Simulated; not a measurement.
# Ga3Ir: properties at the relaxed cell

The task here is to estimate one member of a computed series from the others.

Computed with an electronic-structure code (DFT PBE, scalar-relativistic, plane waves, PAW, unless a step's input says otherwise).

## The system as given

It takes space group P4_2/mnm (No. 136, tetragonal). The conventional cell has a = 6.575 Å, b = 6.575 Å, c = 6.714 Å, α = 90.00°, β = 90.00°, γ = 90.00°. Around Ga (site symmetry 2/m) lie 2 Ir at 2.47 Å. Ga (site symmetry m) is surrounded by 3 Ir at 2.48 to 2.62 Å and 1 Ga at 2.61 Å. Ir (site symmetry m2m) is surrounded by 8 Ga at 2.47 to 2.62 Å.

Structure file:

```
CELL_PARAMETERS angstrom
6.57524 0.00000 0.00000
0.00000 6.57524 0.00000
0.00000 0.00000 6.71383
ATOMIC_POSITIONS crystal
Ga 0.00000 0.50000 0.50000
Ga 0.50000 0.00000 0.00000
Ga 0.50000 0.00000 0.50000
Ga 0.00000 0.50000 0.00000
Ga 0.35952 0.64048 0.25434
Ga 0.64048 0.35952 0.25434
Ga 0.14048 0.14048 0.75434
Ga 0.85952 0.85952 0.75434
Ga 0.64048 0.35952 0.74566
Ga 0.35952 0.64048 0.74566
Ga 0.85952 0.85952 0.24566
Ga 0.14048 0.14048 0.24566
Ir 0.16048 0.83952 0.50000
Ir 0.83952 0.16048 0.50000
Ir 0.33952 0.33952 0.00000
Ir 0.66048 0.66048 0.00000
```

It goes back to an entry of the Materials Project.

It is the result of an earlier relaxation at this level (volume 18.14 Å³/atom; gap on the mesh: 0.07 eV).

Set-up of the first run:

input.yaml reads:

```yaml
crystal:
  lattice:
    - [6.5752367299, 0.0, 0.0]
    - [0.0, 6.5752367299, 0.0]
    - [0.0, 0.0, 6.713834894]
  atoms:
    - { symbol: Ga, position: [0.0, 0.5, 0.5] }
    - { symbol: Ga, position: [0.5, 0.0, 0.0] }
    - { symbol: Ga, position: [0.5, 0.0, 0.5] }
    - { symbol: Ga, position: [0.0, 0.5, 0.0] }
    - { symbol: Ga, position: [0.3595172323, 0.6404827677, 0.254337816] }
    - { symbol: Ga, position: [0.6404827677, 0.3595172323, 0.254337816] }
    - { symbol: Ga, position: [0.1404827677, 0.1404827677, 0.754337816] }
    - { symbol: Ga, position: [0.8595172323, 0.8595172323, 0.754337816] }
    - { symbol: Ga, position: [0.6404827677, 0.3595172323, 0.745662184] }
    - { symbol: Ga, position: [0.3595172323, 0.6404827677, 0.745662184] }
    - { symbol: Ga, position: [0.8595172323, 0.8595172323, 0.245662184] }
    - { symbol: Ga, position: [0.1404827677, 0.1404827677, 0.245662184] }
    - { symbol: Ir, position: [0.1604787594, 0.8395212406, 0.5] }
    - { symbol: Ir, position: [0.8395212406, 0.1604787594, 0.5] }
    - { symbol: Ir, position: [0.3395212406, 0.3395212406, 0.0] }
    - { symbol: Ir, position: [0.6604787594, 0.6604787594, 0.0] }
basis:
  ecutwfc: 420
kpoints:
  mp_grid: { grid: [6, 6, 6] }
hamiltonian:
  xc: pbesol
scf:
  occupations: { method: gaussian, width: 0.01 }
output:
  forces: true
  stress: true
  eigenvalues: true
relax:
  adjacent_minimum: "off"
  f_tol: 0.005
  max_steps: 50
  cell: { stress_tol: 0.05 }
```

The run is started by

```bash
dft run input.yaml --threads 4 --pin off --max-ram 10240MiB --backend cpu --events-out ev --progress --plain --runs-dir out
```

Steps of the session up to this table: The cell under PBEsol; Relaxing with PBE+D3(BJ); Relaxing with LDA; The cell under r2SCAN.

One of the session's tables, all rows but one given; the rest of the session is left out.

It belongs to the step «Relaxed cells side by side». 

```
functional  a (Å)  b (Å)  c (Å)  volume (Å³/atom)  gap on the mesh (eV)
       PBE  6.575  6.575  6.714             18.14                  0.07
    PBEsol  6.497  6.497  6.590             17.39                  0.09
PBE+D3(BJ)  6.532  6.532  6.583             17.56                  0.12
       LDA      ?      ?      ?                 ?                     ?
    r2SCAN  6.519  6.519  6.611             17.56                  0.19
```

**Question.** Estimate the row for LDA.

**Answer.** a (Å): 6.446; b (Å): 6.446; c (Å): 6.530; volume (Å³/atom): 16.96; gap on the mesh (eV): 0.12. In the column «a (Å)» it is the lowest.

Wall-clock times with 16 atoms in the input, where recorded: PBE+D3(BJ) cell relaxation, 6.4 min; PBE cell relaxation, 6.5 min; PBEsol cell relaxation, 6.5 min; LDA cell relaxation, 8.3 min; r2SCAN cell relaxation, 14 min. They ran on 4 threads of Arm Neoverse N1. Each time covers all that its run computed. The hosts were shared, so the times are rough. The program was a development build.
